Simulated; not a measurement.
Wanted: the native input for a run.

```
Task                : single point
Functional          : LDA
Potentials or basis : all-electron LAPW, scalar-relativistic
Cutoff              : 100 eV (chosen from the basis error)
Basis error allowed : 0.001 eV/atom
k mesh              : 6 × 6 × 6
Occupations         : gaussian, width 0.1 eV
Spin                : no spin polarisation
```

Crystal: CsBr.

```
CELL_PARAMETERS angstrom
4.32562 0.00000 0.00000
0.00000 4.32562 0.00000
0.00000 0.00000 4.32562
ATOMIC_POSITIONS crystal
Cs 0.00000 0.00000 0.00000
Br 0.50000 0.50000 0.50000
```

The cell comes from a database or a generator and needn't be the stable form of this composition.

These files were run (other wordings do the same):

input.yaml

```yaml
crystal:
  lattice:
    - [4.32562222, 0.0, 0.0]
    - [0.0, 4.32562222, 0.0]
    - [0.0, 0.0, 4.32562222]
  atoms:
    - { symbol: Cs, position: [0.0, 0.0, 0.0] }
    - { symbol: Br, position: [0.5, 0.5, 0.5] }
kpoints:
  mp_grid: { grid: [6, 6, 6] }
scf:
  occupations: { method: gaussian, width: 0.1 }
hamiltonian:
  xc: lda
  pseudopotentials: { kind: all_electron, lapw: { basis_error: 0.001 } }
output:
  forces: true
  stress: true
  eigenvalues: true
```

Potentials or basis: all-electron LAPW, scalar-relativistic.

Launch:

```sh
$ dft run input.yaml --threads 1 --pin off --max-ram 3072MiB --backend cpu --events-out ev --progress --plain --runs-dir out
```

Results of the run:

```
Pressure               : -2.0 GPa
Band gap on the k mesh : 4.03 eV, indirect (least direct gap 4.04 eV)
```

Caveat: spin-orbit coupling is left out, which moves the levels of the heavy elements.

Wall time 3.9 s on 1 thread of Intel(R) Xeon(R) Processor @ 2.70GHz (shared host), peak memory 0.27 GiB.
